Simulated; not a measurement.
Nb2AlC:

```
Nb Al C
1.0
     3.12257    0.00000    0.00000
    -1.56128    2.70422    0.00000
     0.00000    0.00000   13.93807
Nb Al C
4 2 2
Direct
  0.33333 0.66667 0.41025
  0.66667 0.33333 0.91025
  0.66667 0.33333 0.58975
  0.33333 0.66667 0.08975
  0.66667 0.33333 0.25000
  0.33333 0.66667 0.75000
  0.00000 0.00000 0.50000
  0.00000 0.00000 0.00000
```

The cell is a database's computed one.

Program: an electronic-structure code. Alike in all runs: task band structure; potentials or basis built-in PAW; no spin polarisation; cell as given; k mesh 10 × 10 × 2; smearing fermi-dirac 0.05 eV.

Order these runs on this cell by their pressure, lowest first.
A. level PBEsol; cutoff (eV) 420
B. level r2SCAN; cutoff (eV) 500
C. level LDA; cutoff (eV) 420

C (-9.6 GPa), A (-6.1 GPa), B (-2.4 GPa).

Caveats: the PAW data sets come from PBE, with cores solved anew for the run's functional, which leaves a small shift of forces and pressure.

Timing: 3 timed runs behind this (inputs of 8 atoms) needed 16 to 32 s of wall time each, on 4 threads of AMD EPYC (Zen 3) or Intel Xeon at 2.5 GHz (Skylake/Cascade Lake). The hosts were shared with other jobs. The program was a development build.
